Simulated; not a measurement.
Debugging a comparison of functionals at one structure of ScF₃, space group Pm-3m (Python API).

Contents of `POSCAR`:
```text
ScF3
1.0
   4.01245000    0.00000000    0.00000000
   0.00000000    4.01245000    0.00000000
   0.00000000    0.00000000    4.01245000
Sc F
1 3
Direct
   0.00000000    0.00000000    0.00000000
   0.50000000    0.00000000    0.00000000
   0.00000000    0.50000000    0.00000000
   0.00000000    0.00000000    0.00000000
```

The script, `run_xc.py`:
```python
"""Functional comparison for ScF3 (totals differ with the potentials too)."""

import csv
import warnings

import dft as az
from ase.io import read


def main() -> None:
    warnings.simplefilter("ignore", az.DeckWarning)

    atoms = read("POSCAR", format="vasp")
    system = az.Crystal.from_ase(atoms)

    model = (
        system.calculation()
        .occupations("Fixed")
        .kpoints(spacing=0.4)
        .basis(420)
        .scf(max_iterations=55)
        .stress()
        .band_table()
    )

    rows = []
    for value in ["r2scan", "rpbe", "pbe"]:
        r = model.functional(value).run(threads=1).report
        rows.append((value, r["free_energy_ev"] / len(r["lattice"]["sites"]), r["n_iterations"], sum(r["stress_gpa"][i][i] for i in range(3)) / 3, r["gap_by_band_count_ev"], r["n_kpoints"]))

    with open("xc.csv", "w", newline="") as handle:
        writer = csv.writer(handle)
        writer.writerow(["functional", "F/atom (eV)", "iterations", "P (GPa)", "gap by band count (eV)", "k-points"])
        writer.writerows([round(v, 5) if isinstance(v, float) else v for v in row] for row in rows)
    print(open("xc.csv").read())


if __name__ == "__main__":
    main()
```

```console
$ python run_xc.py
Traceback (most recent call last):
  File "run_xc.py", line 39, in <module>
    main()
    ~~~~^^
  File "run_xc.py", line 28, in main
    r = model.functional(value).run(threads=1).report
        ~~~~~~~~~~~~~~~~~~~~~~~~~~~^^^^^^^^^^^
  ...
dft.RefusalError: atoms 0 (Sc) and 3 (F) coincide: fractional positions [0.0, 0.0, 0.0] and [0.0, 0.0, 0.0] are 0.00e0 Å apart, within the symmetry tolerance 1e-5 (fractional) on every axis — remove the duplicate or separate the sites (indices count the expanded atom list at the failing check: the typed cell's during the `space_group:` round-trip, otherwise the final one with `supercell:` and `defects:` applied)
```
(Library frames cut from the traceback.)

What is wrong, and how is it mended?

The fault: two atoms stand on one site, or all but. The cap on steps that the faulty run carried goes too. The change:

```diff
--- before
+++ after
@@ -20,3 +20,2 @@
         .basis(420)
-        .scf(max_iterations=55)
         .stress()
--- POSCAR
+++ POSCAR
@@ -12 +12 @@
-   0.00000000    0.00000000    0.00000000
+   0.00000000    0.00000000    0.50000000
```

After the fix:

```console
$ python run_xc.py
functional,F/atom (eV),iterations,P (GPa),gap by band count (eV),k-points
r2scan,-1144.5465,6,1.36396,7.05612,10
rpbe,-1144.74479,6,6.58574,6.40501,10
pbe,-1142.10879,6,3.65572,6.3421,10
```

What to keep in mind:
- The cutoff lies under the one recommended for these potentials in some of the runs.
- Spin is left out of this run.
- Semilocal gaps usually lie well under measured ones.
- Under the recommended cutoff a pressure can be off by several GPa, even in sign.
- Pressure is positive in compression.
- The starting cell is as deposited in a crystallographic database; the results hold for this polymorph, which needn't be the stable one.
- Levels are Kohn-Sham eigenvalues on this mesh.
- Total energies of different functionals can't be compared; pressures, moments and gaps at this one structure can.
- The script silences the warnings on its input, which a real study should read.

(Lines on the test bed's own set-up are left out of the output.)
